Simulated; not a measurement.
A plane-wave DFT run (scalar-relativistic PAW potentials unless the input names others): input and command.

```yaml
crystal:
  lattice:
    - [3.1398067976, 0.0, 0.0]
    - [0.0, 4.4403573564, 0.0]
    - [0.0, 0.0, 26.8105360345]
  atoms:
    - { symbol: Ta, position: [0.5, 0.0, 0.3170395396] }
    - { symbol: Ru, position: [0.0, 0.5, 0.3170395396] }
    - { symbol: Ta, position: [0.5, 0.5, 0.3998494721] }
    - { symbol: Ru, position: [0.0, 0.0, 0.3998494721] }
    - { symbol: Ta, position: [0.5, 0.0032273528, 0.4844793023] }
    - { symbol: Ru, position: [0.0, 0.5024441903, 0.4824657827] }
    - { symbol: Ta, position: [0.5, 0.5117418432, 0.5701122596] }
    - { symbol: Ru, position: [0.0, 0.0218205823, 0.5595495236] }
    - { symbol: C, position: [0.5, 0.7127467817, 0.6414578794] }
    - { symbol: O, position: [0.5, 0.8019590763, 0.6818950311] }
basis:
  ecutwfc: 420
kpoints:
  mp_grid: { grid: [1, 1, 1] }
hamiltonian:
  xc: pbesol
scf:
  occupations: { method: gaussian, width: 0.1 }
  max_iter: 100
output:
  forces: true
  eigenvalues: true
efield:
  axis: 3
  dipole_correction: true
  ramp_width: 0.04
```

```bash
dft run input.yaml --threads 2 --pin off --max-ram 5120MiB --backend cpu --events-out ev --progress --plain --runs-dir out
```

Abridged log:
```
Basis set: ecut = 420 eV, 7317 PW (Γ), exchange–correlation on 48×60×360 points (8 copies of the dense FFT grid, shifted against one another)
Bands: 76, of which v1, the nominal top of the filled ones, is band 63 counted from 1 (62 counted from 0)
Symmetry: 2 space group operations
k-points: 1
SCF iter   1: F=—  HF=-63306.150290 eV  |F-HF|=—  |Δ(HF+E_count)|=         —  Δρ=3.22e-2  dr2=1.34e1  ethr=1.77e-3  p=-0.044 e·Å  D=-2.11e-2 V/Å  ΔV_dip=0.57 eV  dr2_dipole=2.94e0  V_vac-E_F(+/−)=4.88/4.32 eV  ⟨swp⟩=14.0  Hψ=389  notcnv=0
efield: sawtooth ramp at fractional position 0.9795 (placed from the atoms, in the widest stretch of the axis that holds none; the zero of the levels goes with the place), width 0.0400; the density the first Hamiltonian is built on has a dipole p = -0.044 e·Å; the dipole correction subtracts the counter field D = -2.11e-2 V/Å, which shifts the + side's vacuum level by +0.57 eV against the − side's; the planar-averaged density in the ramp window peaks in size at 5.0e-6 e/Å³
SCF iter   2: F=—  HF=-63306.858178 eV  |F-HF|=—  |Δ(HF+E_count)|=   7.08e-1  Δρ=5.86e-2  dr2=8.04e1  ethr=1.77e-3  p=-0.012 e·Å  D=-5.71e-3 V/Å  ΔV_dip=0.15 eV  dr2_dipole=2.52e1  V_vac-E_F(+/−)=5.35/5.20 eV  ⟨swp⟩=4.0  Hψ=183  notcnv=0  defer=1  recentre
SCF iter   3: F=—  HF=-63305.690533 eV  |F-HF|=—  |Δ(HF+E_count)|=    1.17e0  Δρ=2.17e-2  dr2=7.60e0  ethr=1.77e-3  p=0.001 e·Å  D=6.29e-4 V/Å  ΔV_dip=-0.02 eV  dr2_dipole=1.78e0  V_vac-E_F(+/−)=4.96/4.97 eV  ⟨swp⟩=4.0  Hψ=168  notcnv=0  defer=3
SCF iter   4: F=—  HF=-63305.330676 eV  |F-HF|=—  |Δ(HF+E_count)|=   3.60e-1  Δρ=9.02e-3  dr2=1.92e0  ethr=1.77e-3  p=0.019 e·Å  D=9.42e-3 V/Å  ΔV_dip=-0.25 eV  dr2_dipole=6.42e-1  V_vac-E_F(+/−)=5.07/5.32 eV  ⟨swp⟩=2.0  Hψ=96  notcnv=0  defer=3
SCF iter   5: F=—  HF=-63305.291460 eV  |F-HF|=—  |Δ(HF+E_count)|=   3.92e-2  Δρ=8.25e-3  dr2=8.98e-1  ethr=1.53e-3  p=0.025 e·Å  D=1.20e-2 V/Å  ΔV_dip=-0.32 eV  dr2_dipole=1.61e-1  V_vac-E_F(+/−)=5.12/5.44 eV  ⟨swp⟩=2.0  Hψ=92  notcnv=0  defer=3
SCF iter   6: F=—  HF=-63305.243905 eV  |F-HF|=—  |Δ(HF+E_count)|=   4.76e-2  Δρ=6.70e-3  dr2=7.53e-1  ethr=7.13e-4  p=0.032 e·Å  D=1.53e-2 V/Å  ΔV_dip=-0.41 eV  dr2_dipole=2.39e-1  V_vac-E_F(+/−)=5.20/5.61 eV  ⟨swp⟩=2.0  Hψ=110  notcnv=0  defer=3
SCF iter   7: F=—  HF=-63305.237062 eV  |F-HF|=—  |Δ(HF+E_count)|=   6.84e-3  Δρ=1.95e-3  dr2=6.09e-2  ethr=5.98e-4  p=0.037 e·Å  D=1.80e-2 V/Å  ΔV_dip=-0.48 eV  dr2_dipole=2.13e-2  V_vac-E_F(+/−)=5.18/5.66 eV  ⟨swp⟩=2.0  Hψ=75  notcnv=0  defer=3
SCF iter   8: F=—  HF=-63305.242660 eV  |F-HF|=—  |Δ(HF+E_count)|=   5.60e-3  Δρ=3.29e-3  dr2=2.29e-1  ethr=4.83e-5  p=0.048 e·Å  D=2.33e-2 V/Å  ΔV_dip=-0.62 eV  dr2_dipole=7.37e-2  V_vac-E_F(+/−)=5.19/5.81 eV  ⟨swp⟩=2.0  Hψ=89  notcnv=0  defer=3
   ...
SCF iter  12: F=—  HF=-63305.241750 eV  |F-HF|=—  |Δ(HF+E_count)|=   7.60e-5  Δρ=1.30e-4  dr2=1.13e-4  ethr=6.26e-7  p=0.062 e·Å  D=2.98e-2 V/Å  ΔV_dip=-0.80 eV  dr2_dipole=6.07e-6  V_vac-E_F(+/−)=5.17/5.97 eV  ⟨swp⟩=2.0  Hψ=116  notcnv=0  defer=3
SCF iter  13: F=—  HF=-63305.241778 eV  |F-HF|=—  |Δ(HF+E_count)|=   2.82e-5  Δρ=6.49e-5  dr2=3.02e-5  ethr=8.98e-8  p=0.062 e·Å  D=3.02e-2 V/Å  ΔV_dip=-0.81 eV  dr2_dipole=5.22e-7  V_vac-E_F(+/−)=5.17/5.98 eV  ⟨swp⟩=2.0  Hψ=106  notcnv=0  defer=3
SCF iter  14: F=—  HF=-63305.241728 eV  |F-HF|=—  |Δ(HF+E_count)|=   5.00e-5  Δρ=3.62e-5  dr2=8.77e-6  ethr=2.40e-8  p=0.062 e·Å  D=3.02e-2 V/Å  ΔV_dip=-0.81 eV  dr2_dipole=1.33e-6  V_vac-E_F(+/−)=5.18/5.99 eV  ⟨swp⟩=2.0  Hψ=105  notcnv=0  defer=3
SCF iter  15: F=—  HF=-63305.241731 eV  |F-HF|=—  |Δ(HF+E_count)|=   2.97e-6  Δρ=2.33e-5  dr2=4.56e-6  ethr=6.96e-9  p=0.063 e·Å  D=3.03e-2 V/Å  ΔV_dip=-0.81 eV  dr2_dipole=8.97e-7  V_vac-E_F(+/−)=5.18/5.99 eV  ⟨swp⟩=2.0  Hψ=101  notcnv=0  defer=3
SCF iter  16: F=—  HF=-63305.241732 eV  |F-HF|=—  |Δ(HF+E_count)|=   8.87e-7  Δρ=1.47e-5  dr2=1.13e-6  ethr=3.62e-9  p=0.062 e·Å  D=3.02e-2 V/Å  ΔV_dip=-0.81 eV  dr2_dipole=5.52e-8  V_vac-E_F(+/−)=5.18/5.99 eV  ⟨swp⟩=2.0  Hψ=113  notcnv=0  defer=3
SCF iter  17: F=—  HF=-63305.241733 eV  |F-HF|=—  |Δ(HF+E_count)|=   1.08e-6  Δρ=8.52e-6  dr2=3.86e-7  ethr=9.00e-10  p=0.062 e·Å  D=3.02e-2 V/Å  ΔV_dip=-0.81 eV  dr2_dipole=1.49e-8  V_vac-E_F(+/−)=5.18/5.99 eV  ⟨swp⟩=2.0  Hψ=95  notcnv=0  defer=3
SCF iter  18: F=—  HF=-63305.241734 eV  |F-HF|=—  |Δ(HF+E_count)|=   7.11e-7  Δρ=5.54e-6  dr2=2.16e-7  ethr=3.06e-10  p=0.062 e·Å  D=3.02e-2 V/Å  ΔV_dip=-0.81 eV  dr2_dipole=1.07e-9  V_vac-E_F(+/−)=5.18/5.99 eV  ⟨swp⟩=2.0  Hψ=104  notcnv=0  defer=3
SCF iter  19: F=-63305.241734 eV  HF=-63305.241734 eV  |F-HF|=5.87e-8  |Δ(HF+E_count)|=   2.24e-7  Δρ=2.99e-6  dr2=5.75e-8  ethr=7.94e-11  p=0.062 e·Å  D=3.02e-2 V/Å  ΔV_dip=-0.81 eV  dr2_dipole=5.33e-10  V_vac-E_F(+/−)=5.18/5.99 eV  ⟨swp⟩=16.0  Hψ=358  notcnv=0
SCF 1 converged in 19 iterations: F = -63305.241734 eV  dr2 = 5.75e-8
SCF converged after 19 iterations
Free energy (F): -63305.241734 eV
Harris-Foulkes:  -63305.241734 eV  (|F-HF|=5.87e-8)
Internal energy: -63305.116168 eV  (E = F + TS)
E sigma→0 (E₀):  -63305.178951 eV
Entropy (-TS):   -0.125566 eV (-12.557 meV/atom)
Fermi energy:    4.505978 eV
Dipole field:    D = 0.030264 V/Å  (p = 0.062516 e·Å, saw-weighted, corrected)
Work function:   Φ+ = 5.1759 eV   Φ− = 5.9873 eV
Levels:          The Fermi level and band energies are counted from a zero that moves with the ramp; work functions are not
--- Forces (eV/Å), atoms counted from 1 ---
  atom   1  Ta     0.00000000     0.01692012    -2.31017465
  atom   2  Ru     0.00000000     0.07491357    -0.10542633
  atom   3  Ta     0.00000000     0.36091358    -2.21797760
  atom   4  Ru     0.00000000    -0.19062379     1.32737918
  atom   5  Ta     0.00000000     0.64110791     2.82286743
  atom   6  Ru     0.00000000    -0.12655221    -1.39722057
  atom   7  Ta     0.00000000    -1.41311469     0.46591631
  atom   8  Ru     0.00000000    -0.02616337     0.80342787
  atom   9  C      0.00000000     1.15227361     1.82984713
  atom  10  O      0.00000000    -0.48966433    -1.21862596
```

Task: What is wrong with this input?

Result: The fault is one k-point for a small cell (kpoints.mp_grid.grid: [9, 7, 1] → [1, 1, 1], the first being the value of the sound run). Setting it back cures it. The run converged all the same, with an energy at zero smearing 777 meV/atom below the reference's, largest force 2.895 eV/Å, gap on the mesh 0.06 eV, so convergence alone doesn't show that an input is right. A reference run on usual settings, whose relaxation ended at this geometry, converged, and the end of its own relaxation has largest force 1.780 eV/Å (on an atom or along a direction that it held fixed), no gap on the mesh.

Time: 3.2 s on 2 threads of Intel(R) Xeon(R) Platinum 8259CL CPU @ 2.50GHz (Skylake/Cascade Lake), with other jobs on the host, peak memory 0.52 GiB.